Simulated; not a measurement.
**AgI: how strain makes field gradients**

```yaml
crystal:
  lattice:
    - [0.00000, 3.03350, 3.03350]
    - [3.03350, 0.00000, 3.03350]
    - [3.03350, 3.03350, 0.00000]
  atoms:
    - { symbol: Ag, position: [0.00000, 0.00000, 0.00000] }
    - { symbol: I, position: [0.50000, 0.50000, 0.50000] }
```

Atom numbers follow the list: Ag1, I2.

The cell is COD entry 1509386, as deposited and not checked against the literature; nothing was relaxed.

The calculation used an electronic-structure code, DFT, PBEsol, all-electron PAW with datasets made for the crystal, scalar-relativistic.

Settings: a Γ-centred 8×8×8 k mesh, Fermi–Dirac smearing of 0.02 eV, cutoff 240 eV (chosen by the program for this cell), no spin polarisation.

The strain is applied along the Cartesian axes of the cell as listed (the other components stay zero). Fractional coordinates are held (clamped ions).

The columns are Cartesian components of the electric field gradient at the nuclei, in 10²¹ V/m².

Spin–orbit coupling is left out, which moves gradients at and beside heavy atoms by some per cent and at worst by a factor of two.

Only quantities that a quadratic follows smoothly over the whole series are listed; rougher ones are left out.

```tsv
εzz	Vzz at Ag1	Vzz at I2
-0.0300	-1.35	4.45
-0.0200	-0.88	2.97
-0.0100	-0.43	1.48
0.0000	0.00	0.00
0.0200	0.81	-2.93
0.0300	1.19	-4.37
```

Problem. Fit the series and give the gradient–strain slopes.

Solution. Least-squares fits y = p0 + p1 x + p2 x² to the rows give Vzz at Ag1: p1 = 42.3, p2 = -90; Vzz at I2: p1 = -147, p2 = 42. The slopes p1 are in 10²¹ V/m² per unit strain, for clamped ions.

Problem. One run, at εzz = 0.0100, is withheld. Predict its row.

Solution. The fits give 0.42, -1.47; the run gave 0.41, -1.47.

Time and hardware: 7 timed runs behind this (inputs of 2 atoms) took 4.5 to 10 s of wall time each (median 6.2 s), on one thread of Arm Neoverse V2 or Intel Xeon 6975P-C (Granite Rapids). Launch command: `dft run input.yaml --threads 1 --pin off --max-ram 3072MiB --backend cpu --events-out ev --progress --plain --runs-dir out`. The hosts were shared with other jobs. The program was a development build.
